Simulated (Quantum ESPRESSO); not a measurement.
# SiC (Moissanite 3C) (F-43m) in Quantum ESPRESSO: further runs

The runs below take SiC (Moissanite 3C) through phonons, with LDA.

All numbers are computed with Quantum ESPRESSO 7.5; they aren't measurements. Logs are shortened: lines on timing, memory, paths and dates and some standing lists are left out, and cuts for length are marked.

### Step 1. Starting point

It takes space group F-43m (No. 216, cubic). Conventional cell: a = 4.358 Å, b = 4.358 Å, c = 4.358 Å, α = 90.00°, β = 90.00°, γ = 90.00°. Si (site symmetry -43m) is surrounded by 4 C at 1.89 Å. C (site symmetry -43m) has 4 Si at 1.89 Å as nearest neighbours.

### Step 2. Phonons, LDA, target pressure 10 GPa, at which the enthalpy is minimised

pw.in reads:

```
&CONTROL
  calculation = 'scf'
  prefix = 'pwscf'
  outdir = './tmp'
  pseudo_dir = './pseudo'
  tprnfor = .true.
  tstress = .true.
  disk_io = 'low'
/
&SYSTEM
  ibrav = 0
  nat = 2
  ntyp = 2
  ecutwfc = 45
  ecutrho = 360
  nbnd = 9
  occupations = 'smearing'
  smearing = 'fd'
  degauss = 0.00367493
/
&ELECTRONS
  conv_thr = 4d-10
  electron_maxstep = 120
  mixing_beta = 0.5
/
ATOMIC_SPECIES
Si    28.0850 si_lda_v1.uspp.F.UPF
C     12.0110 c_lda_v1.2.uspp.F.UPF
CELL_PARAMETERS angstrom
   0.0000000000    2.1790000000    2.1790000000
   2.1790000000    0.0000000000    2.1790000000
   2.1790000000    2.1790000000    0.0000000000
ATOMIC_POSITIONS crystal
Si     0.0000000000    0.0000000000    0.0000000000
C      0.7500000000    0.7500000000    0.7500000000
K_POINTS automatic
6 6 6 1 1 1
```

relax.in reads:

```
&CONTROL
  calculation = 'vc-relax'
  prefix = 'pwscf'
  outdir = './tmp'
  pseudo_dir = './pseudo'
  tprnfor = .true.
  tstress = .true.
  disk_io = 'low'
  nstep = 40
  forc_conv_thr = 0.0001
  etot_conv_thr = 1d-06
/
&SYSTEM
  ibrav = 0
  nat = 2
  ntyp = 2
  ecutwfc = 45
  ecutrho = 360
  nbnd = 9
  occupations = 'smearing'
  smearing = 'fd'
  degauss = 0.00367493
/
&ELECTRONS
  conv_thr = 4d-10
  electron_maxstep = 120
  mixing_beta = 0.5
/
&IONS
  ion_dynamics = 'bfgs'
/
&CELL
  cell_dynamics = 'bfgs'
  press = 100
  press_conv_thr = 0.2
/
ATOMIC_SPECIES
Si    28.0850 si_lda_v1.uspp.F.UPF
C     12.0110 c_lda_v1.2.uspp.F.UPF
CELL_PARAMETERS angstrom
   0.0000000000    2.1790000000    2.1790000000
   2.1790000000    0.0000000000    2.1790000000
   2.1790000000    2.1790000000    0.0000000000
ATOMIC_POSITIONS crystal
Si     0.0000000000    0.0000000000    0.0000000000
C      0.7500000000    0.7500000000    0.7500000000
K_POINTS automatic
6 6 6 1 1 1
```

scf2.in reads:

```
&CONTROL
  calculation = 'scf'
  prefix = 'pwscf'
  outdir = './tmp'
  pseudo_dir = './pseudo'
  tprnfor = .true.
  tstress = .true.
  disk_io = 'low'
/
&SYSTEM
  ibrav = 0
  nat = 2
  ntyp = 2
  ecutwfc = 45
  ecutrho = 360
  nbnd = 9
  occupations = 'fixed'
/
&ELECTRONS
  conv_thr = 1d-13
  electron_maxstep = 120
  mixing_beta = 0.5
  startingpot = 'file'
  startingwfc = 'file'
/
ATOMIC_SPECIES
Si    28.0850 si_lda_v1.uspp.F.UPF
C     12.0110 c_lda_v1.2.uspp.F.UPF
CELL_PARAMETERS angstrom
   0.0000000000    2.1352471872    2.1352471872
   2.1352471872    0.0000000000    2.1352471872
   2.1352471872    2.1352471872    0.0000000000
ATOMIC_POSITIONS crystal
Si     0.0000000000    0.0000000000    0.0000000000
C      0.7500000000    0.7500000000    0.7500000000
K_POINTS automatic
6 6 6 1 1 1
```

ph.in reads:

```
phonons of SiC
&INPUTPH
  prefix = 'pwscf'
  outdir = './tmp'
  tr2_ph = 1d-18
  fildyn = 'dyn'
  niter_ph = 90
  alpha_mix(1) = 0.7
  epsil = .true.
/
0.0000000000 0.0000000000 0.0000000000
```

dynmat.in reads:

```
&INPUT
  fildyn = 'dyn'
  asr = 'crystal'
  lperm = .true.
  filout = 'dynmat.disp'
  fileig = 'dynmat.eig'
/
```

dynmat_lo.in reads:

```
&INPUT
  fildyn = 'dyn'
  asr = 'crystal'
  filout = 'dynmat_lo.disp'
  fileig = 'dynmat_lo.eig'
  q(1) = 0
  q(2) = 0
  q(3) = 1
/
```

Potentials or basis: GBRV 1.5 LDA.

Launch:

```bash
$ OMP_NUM_THREADS=1 pw.x -in pw.in > pw.out
$ OMP_NUM_THREADS=1 pw.x -in relax.in > relax.out
$ OMP_NUM_THREADS=1 pw.x -in scf2.in > scf2.out
$ OMP_NUM_THREADS=1 ph.x -in ph.in > ph.out
$ OMP_NUM_THREADS=1 dynmat.x -in dynmat.in > dynmat.out
$ OMP_NUM_THREADS=1 dynmat.x -in dynmat_lo.in > dynmat_lo.out
```

pw.out:

```text
This program is part of the open-source Quantum ESPRESSO suite
     for quantum simulation of materials; please cite
[... 9 lines left out ...]
     --------------------
     sticks:   dense  smooth     PW     G-vecs:    dense   smooth      PW
     Sum         847     421    139                16145     5769    1067

     Using Slab Decomposition

     bravais-lattice index     =            0
     lattice parameter (alat)  =       5.8233  a.u.
     unit-cell volume          =     139.6363 (a.u.)^3
     number of atoms/cell      =            2
     number of atomic types    =            2
     number of electrons       =         8.00
     number of Kohn-Sham states=            9
     kinetic-energy cutoff     =      45.0000  Ry
     charge density cutoff     =     360.0000  Ry
     scf convergence threshold =      4.0E-10
     mixing beta               =       0.5000
     number of iterations used =            8  plain     mixing
     Exchange-correlation= SLA  PZ   NOGX NOGC
                           (   1   1   0   0   0   0   0)

     celldm(1)=   5.823326  celldm(2)=   0.000000  celldm(3)=   0.000000
     celldm(4)=   0.000000  celldm(5)=   0.000000  celldm(6)=   0.000000

     crystal axes: (cart. coord. in units of alat)
               a(1) = (   0.000000   0.707107   0.707107 )
               a(2) = (   0.707107   0.000000   0.707107 )
               a(3) = (   0.707107   0.707107   0.000000 )

     reciprocal axes: (cart. coord. in units 2 pi/alat)
               b(1) = ( -0.707107  0.707107  0.707107 )
               b(2) = (  0.707107 -0.707107  0.707107 )
               b(3) = (  0.707107  0.707107 -0.707107 )

     PseudoPot. # 1 for Si read from file:
     si_lda_v1.uspp.F.UPF
     Pseudo is Ultrasoft + core correction, Zval =  4.0
     Generated by new atomic code, or converted to UPF format
     Using radial grid of  899 points,  6 beta functions with:
                l(1) =   0
                l(2) =   0
                l(3) =   1
                l(4) =   1
                l(5) =   2
                l(6) =   2
     Q(r) pseudized with  8 coefficients,  rinner =    0.900   0.900   0.900
                                                       0.900   0.900

     PseudoPot. # 2 for C  read from file:
     c_lda_v1.2.uspp.F.UPF
     Pseudo is Ultrasoft + core correction, Zval =  4.0
     Generated by new atomic code, or converted to UPF format
     Using radial grid of  721 points,  4 beta functions with:
                l(1) =   0
                l(2) =   0
                l(3) =   1
                l(4) =   1
     Q(r) pseudized with  8 coefficients,  rinner =    1.100   1.100   1.100

     atomic species   valence    mass     pseudopotential
     Si                4.00    28.08500     Si( 1.00)
     C                 4.00    12.01100     C ( 1.00)

     24 Sym. Ops. (no inversion) found

   Cartesian axes

     site n.     atom                  positions (alat units)
         1        Si     tau(   1) = (   0.0000000   0.0000000   0.0000000  )
         2        C      tau(   2) = (   1.0606602   1.0606602   1.0606602  )

     number of k points=    28  Fermi-Dirac smearing, width (Ry)=  0.0037
                       cart. coord. in units 2pi/alat
        k(    1) = (   0.0589256   0.0589256   0.0589256), wk =   0.0185185
        k(    2) = (   0.1767767   0.1767767  -0.0589256), wk =   0.0555556
        k(    3) = (   0.2946278   0.2946278  -0.1767767), wk =   0.0555556
        k(    4) = (  -0.2946278  -0.2946278   0.4124790), wk =   0.0555556
        k(    5) = (  -0.1767767  -0.1767767   0.2946278), wk =   0.0555556
        k(    6) = (  -0.0589256  -0.0589256   0.1767767), wk =   0.0555556
[... 20 lines left out ...]
        k(   27) = (   0.2946278   0.2946278   0.2946278), wk =   0.0185185
        k(   28) = (  -0.2946278  -0.2946278   0.8838835), wk =   0.0555556

     Dense  grid:    16145 G-vectors     FFT dimensions: (  36,  36,  36)

     Smooth grid:     5769 G-vectors     FFT dimensions: (  25,  25,  25)

     Initial potential from superposition of free atoms

     starting charge       7.9994, renormalised to       8.0000
     Starting wfcs are    8 randomized atomic wfcs +    1 random wfcs

     Self-consistent Calculation

     iteration #  1     ecut=    45.00 Ry     beta= 0.50
     Davidson diagonalization with overlap
     ethr =  1.00E-02,  avg # of iterations =  5.0

     total energy              =     -21.08524783 Ry
     estimated scf accuracy    <       0.45967580 Ry

     iteration #  2     ecut=    45.00 Ry     beta= 0.50
     Davidson diagonalization with overlap
     ethr =  5.75E-03,  avg # of iterations =  1.7

     total energy              =     -21.19637564 Ry
     estimated scf accuracy    <       0.02745293 Ry

     iteration #  3     ecut=    45.00 Ry     beta= 0.50
     Davidson diagonalization with overlap
     ethr =  3.43E-04,  avg # of iterations =  2.4

     total energy              =     -21.19980823 Ry
     estimated scf accuracy    <       0.00280781 Ry

     iteration #  4     ecut=    45.00 Ry     beta= 0.50
     Davidson diagonalization with overlap
     ethr =  3.51E-05,  avg # of iterations =  2.4

     total energy              =     -21.20000931 Ry
     estimated scf accuracy    <       0.00014101 Ry

     iteration #  5     ecut=    45.00 Ry     beta= 0.50
     Davidson diagonalization with overlap
     ethr =  1.76E-06,  avg # of iterations =  4.5

     total energy              =     -21.20008494 Ry
     estimated scf accuracy    <       0.00002023 Ry

     iteration #  6     ecut=    45.00 Ry     beta= 0.50
     Davidson diagonalization with overlap
     ethr =  2.53E-07,  avg # of iterations =  2.0

     total energy              =     -21.20008936 Ry
     estimated scf accuracy    <       0.00000008 Ry

     iteration #  7     ecut=    45.00 Ry     beta= 0.50
     Davidson diagonalization with overlap
     ethr =  9.47E-10,  avg # of iterations =  3.5

     total energy              =     -21.20008951 Ry
     estimated scf accuracy    <       0.00000004 Ry

     iteration #  8     ecut=    45.00 Ry     beta= 0.50
     Davidson diagonalization with overlap
     ethr =  4.85E-10,  avg # of iterations =  1.0

     total energy              =     -21.20008951 Ry
     estimated scf accuracy    <          6.3E-09 Ry

     iteration #  9     ecut=    45.00 Ry     beta= 0.50
     Davidson diagonalization with overlap
     ethr =  7.91E-11,  avg # of iterations =  2.0

     End of self-consistent calculation

          k = 0.0589 0.0589 0.0589 (   718 PWs)   bands (ev):

    -5.9622   8.4995   9.1225   9.1225  15.7084  16.5803  16.5885  16.5885
    22.9267

          k = 0.1768 0.1768-0.0589 (   710 PWs)   bands (ev):

    -5.2459   6.2191   7.9825   9.0049  15.7935  16.8501  16.8787  17.9879
    21.0204

          k = 0.2946 0.2946-0.1768 (   718 PWs)   bands (ev):

    -3.5824   2.5650   7.4970   8.3969  15.1440  16.4586  16.7628  19.3400
    22.7865

          k =-0.2946-0.2946 0.4125 (   719 PWs)   bands (ev):

    -2.4532   0.8711   7.6237   7.9539  14.8029  16.0443  16.7999  19.6756
    24.3129

          k =-0.1768-0.1768 0.2946 (   718 PWs)   bands (ev):

    -4.2169   3.7403   7.9963   8.2047  14.9966  16.5353  17.5154  18.6436
    21.9059

          k =-0.0589-0.0589 0.1768 (   705 PWs)   bands (ev):

    -5.6014   7.4170   8.5362   8.7906  15.5138  16.4103  17.4198  17.5138
    20.8522

          k = 0.2946 0.0589 0.0589 (   704 PWs)   bands (ev):

    -4.8900   6.1631   7.7233   7.8468  14.2353  16.3763  18.3158  18.7010
    20.5544

          k = 0.4125 0.1768-0.0589 (   710 PWs)   bands (ev):

    -3.5383   3.9463   6.1823   7.3131  13.7923  16.4590  18.1325  19.7584
    22.1298

          k =-0.1768-0.4125 0.5303 (   714 PWs)   bands (ev):

    -1.8651   1.4771   5.4599   6.9717  13.9853  16.8641  19.0974  19.9481
    22.5953

          k =-0.0589-0.2946 0.4125 (   708 PWs)   bands (ev):

    -2.9383   2.9801   5.2880   7.6455  14.7792  16.7641  18.4834  19.2278
    22.0642

          k = 0.0589-0.1768 0.2946 (   711 PWs)   bands (ev):

    -4.5475   5.0193   7.0875   8.4393  15.1363  16.8742  17.6864  18.1412
    21.0333

          k = 0.5303 0.0589 0.0589 (   709 PWs)   bands (ev):

    -2.5592   3.2616   5.9523   6.4166  11.6144  14.3272  21.3394  21.5431
    23.0205

          k =-0.0589-0.5303 0.6482 (   715 PWs)   bands (ev):

    -1.1233   1.9509   4.6143   5.8247  12.2213  15.4075  20.7317  22.4053
    22.8262

          k = 0.0589-0.4125 0.5303 (   712 PWs)   bands (ev):

    -1.3870   1.9799   3.9897   6.6091  13.5408  17.7806  19.5266  20.4946
    21.9133

          k = 0.1768-0.2946 0.4125 (   714 PWs)   bands (ev):

    -2.7247   1.7384   6.6957   7.7540  14.7888  16.1176  17.8134  19.6869
    22.9943

          k =-0.6482 0.0589 0.0589 (   712 PWs)   bands (ev):

    -1.2557   1.7850   5.5364   6.1277  11.0074  13.9008  22.5715  22.5879
    23.4934

          k =-0.5303 0.1768-0.0589 (   714 PWs)   bands (ev):

    -2.2997   2.9374   5.2786   6.2908  12.7484  15.7662  19.4073  21.3897
    22.9285

          k =-0.4125 0.0589 0.0589 (   712 PWs)   bands (ev):

    -3.8544   4.8038   6.7754   6.9696  12.7773  15.1988  19.7785  20.1371
    21.8302

          k = 0.1768 0.1768 0.1768 (   715 PWs)   bands (ev):

    -4.8976   4.9470   8.6087   8.6087  15.1575  17.0204  17.0204  18.4649
    22.2623

          k = 0.2946 0.2946 0.0589 (   718 PWs)   bands (ev):

    -3.8805   3.8894   6.1553   8.4773  15.5241  16.9660  17.4202  18.6665
    21.0562

          k =-0.2946-0.2946 0.6482 (   706 PWs)   bands (ev):

    -2.1468   2.2556   4.4842   7.5466  13.8351  18.1288  18.7003  19.9113
    22.7213

          k =-0.1768-0.1768 0.5303 (   711 PWs)   bands (ev):

    -2.1055   2.1652   5.2529   6.9025  12.8759  17.0674  19.5910  19.6010
    22.9798

          k = 0.4125 0.1768 0.1768 (   713 PWs)   bands (ev):

    -3.2473   2.7874   6.9013   7.3786  13.9255  17.0304  18.4062  18.6036
    22.5300

          k =-0.1768-0.4125 0.7660 (   714 PWs)   bands (ev):

    -1.8491   2.3763   4.5959   6.2834  14.2208  17.1437  18.2323  20.9355
    22.3010

          k =-0.0589-0.2946 0.6482 (   713 PWs)   bands (ev):

    -0.9734   2.1265   4.0594   5.2663  13.9231  17.4723  18.7656  20.4745
    22.8173

          k =-0.7660 0.1768 0.1768 (   713 PWs)   bands (ev):

    -1.1518   1.9366   3.8840   6.6476  12.3290  16.8913  20.7114  21.0372
    22.4517

          k = 0.2946 0.2946 0.2946 (   721 PWs)   bands (ev):

    -3.0440   1.4440   8.2149   8.2149  14.6669  16.4734  16.4734  19.1370
    24.8174

          k =-0.2946-0.2946 0.8839 (   710 PWs)   bands (ev):

    -2.1557   1.1931   6.1281   7.7000  14.2849  16.8667  17.6640  20.2436
    23.7129

     the Fermi energy is    10.0638 ev

!    total energy              =     -21.20008951 Ry
     estimated scf accuracy    <          2.9E-12 Ry
     smearing contrib. (-TS)   =      -0.00000000 Ry
     internal energy E=F+TS    =     -21.20008951 Ry

     The total energy is F=E-TS. E is the sum of the following terms:
     one-electron contribution =       5.52355118 Ry
     hartree contribution      =       2.31326862 Ry
     xc contribution           =      -8.10568755 Ry
     ewald contribution        =     -20.93122177 Ry

     convergence has been achieved in   9 iterations

     Forces acting on atoms (cartesian axes, Ry/au):

     atom    1 type  1   force =     0.00000000    0.00000000    0.00000000
     atom    2 type  2   force =     0.00000000    0.00000000    0.00000000

     Total force =     0.000000     Total SCF correction =     0.000000

     Computing stress (Cartesian axis) and pressure

          total   stress  (Ry/bohr**3)                   (kbar)     P=      -45.34
  -0.00030823  -0.00000000   0.00000000          -45.34       -0.00        0.00
   0.00000000  -0.00030823  -0.00000000            0.00      -45.34       -0.00
  -0.00000000   0.00000000  -0.00030823           -0.00        0.00      -45.34

=------------------------------------------------------------------------------=
   JOB DONE.
=------------------------------------------------------------------------------=
```

It took 71 s on 1 thread of Intel Xeon Platinum 8375C at 2.90GHz (Ice Lake), shared host; peak memory 0.1 GiB.

What came out:

```yaml
Free_energy: -288.4228 eV
Relaxed_volume: 9.74 Å³/atom
Relaxed_cell: a = 3.020 Å, b = 3.020 Å, c = 3.020 Å, α = 60.00°, β = 60.00°, γ = 60.00°
Space_group_after_relaxing_to_0.05_Å: F-43m (No. 216)
Pressure_after_relaxing: 10.0 GPa
Electronic_dielectric_tensor_diagonal: 6.83
Born_charges_mean_of_the_diagonal: Si +2.76; C -2.76 e
Highest_phonon_frequency_at_Γ_LO-TO_splitting_left_out: 836 cm⁻¹
Static_dielectric_tensor_diagonal: 10.11
```

The path:
| step | energy change (eV) | largest force (eV/Å) | pressure (GPa) | volume (Å³) |
| --- | --- | --- | --- | --- |
| 1 | 0.0000 | 0.0000 | -4.53 | 20.69 |
| 2 | 0.0387 | 0.0000 | 13.89 | 19.20 |
| 3 | 0.0168 | 0.0000 | 9.68 | 19.49 |
| 4 | 0.0182 | 0.0000 | 9.99 | 19.47 |
| 5 | 0.0183 | 0.0000 | 10.00 | 19.47 |

Final structure:
```xyz
2
Lattice="0.0000 2.1352 2.1352 2.1352 0.0000 2.1352 2.1352 2.1352 0.0000" Properties=species:S:1:pos:R:3 pbc="T T T"
Si    0.0000    0.0000    0.0000
C     3.2029    3.2029    3.2029
```

Phonon frequencies in cm⁻¹ (negative: imaginary):
| q point | frequencies |
| --- | --- |
| (0.000, 0.000, 0.000) | -7 -7 -7 836 836 836 |

Electronic dielectric tensor:
```
6.83 0.00 0.00
0.00 6.83 0.00
0.00 0.00 6.83
```

Born effective charge tensors (e):
atom 1, Si
```
2.76 0.00 0.00
0.00 2.76 0.00
0.00 0.00 2.76
```
atom 2, C
```
-2.76  0.00  0.00
 0.00 -2.76  0.00
 0.00  0.00 -2.76
```

Optical modes at Γ, degenerate ones joined, polar ones without the macroscopic field:
```tsv
cm⁻¹	components	symmetry	active in	IR intensity, summed ((D/Å)²/amu)
836	3	T2	IR and Raman	62.67
```

Zone-centre frequencies without and with the macroscopic field along z (cm⁻¹):
```csv
,optical modes in rising order
without,836 836 836
with the field,836 836 1017
```

Static dielectric tensor, electrons and zone-centre modes:
```
10.11  0.00  0.00
 0.00 10.11  0.00
 0.00  0.00 10.11
```

Caveat: the cell is more than 3 GPa from zero pressure, which shifts response properties.

[end of part 1 of 2]
